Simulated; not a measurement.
Wanted: the native input for a run.

```yaml
Task: single point
Functional: PBE
Potentials_or_basis: all-electron LAPW, scalar-relativistic
Cutoff: 378 eV (chosen from the basis error)
Basis_error_allowed: 0.001 eV/atom
k_mesh: 6 × 6 × 6
Occupations: fermi-dirac, width 0.05 eV
Spin: collinear spin, ferromagnetic start
Starting_moments: "[4.0, 0.0, 0.0, 0.0, 0.0] μB"
```

Crystal: KMnF3.

```
CELL_PARAMETERS angstrom
4.18930 0.00000 0.00000
0.00000 4.18930 0.00000
0.00000 0.00000 4.18930
ATOMIC_POSITIONS crystal
Mn 0.00000 0.00000 0.00000
K 0.50000 0.50000 0.50000
F 0.00000 0.00000 0.50000
F 0.00000 0.50000 0.00000
F 0.50000 0.00000 0.00000
```

One way to write it, as run:

input.yaml

```yaml
crystal:
  lattice:
    - [4.1893, 0.0, 0.0]
    - [0.0, 4.1893, 0.0]
    - [0.0, 0.0, 4.1893]
  atoms:
    - { symbol: Mn, position: [0.0, 0.0, 0.0], spin: 4.0 }
    - { symbol: K, position: [0.5, 0.5, 0.5] }
    - { symbol: F, position: [0.0, 0.0, 0.5] }
    - { symbol: F, position: [0.0, 0.5, 0.0] }
    - { symbol: F, position: [0.5, 0.0, 0.0] }
kpoints:
  mp_grid: { grid: [6, 6, 6] }
scf:
  occupations: { method: fermi_dirac, width: 0.05 }
hamiltonian:
  xc: pbe
  pseudopotentials: { kind: all_electron, lapw: { basis_error: 0.001 } }
magnetization:
  spin_polarized: true
output:
  forces: true
  stress: true
  eigenvalues: true
  populations: true
```

Potentials or basis: all-electron LAPW, scalar-relativistic.

Run with:

```bash
$ dft run input.yaml --threads 4 --pin off --max-ram 14336MiB --backend cpu --events-out ev --progress --plain --runs-dir out
```

Results of the run:

```json
{"Pressure": "3.1 GPa", "Band gap on the k mesh": "1.24 eV, indirect (least direct gap 2.04 eV)", "Net moment": "5.00 μB per cell", "Absolute moment": "5.01 μB per cell", "Site moments": "Mn +4.47; K +0.00; F +0.08 μB", "Loewdin charges": "Mn +1.38; K +0.81; F -0.68 e"}
```

Caveat: a cell with one magnetic atom can't hold antiferromagnetic order, which such compounds often take.

Run time: 5.4 s on 4 threads of AMD EPYC 9R45 96-Core Processor (Zen 5) (shared host), peak memory 0.7 GiB.
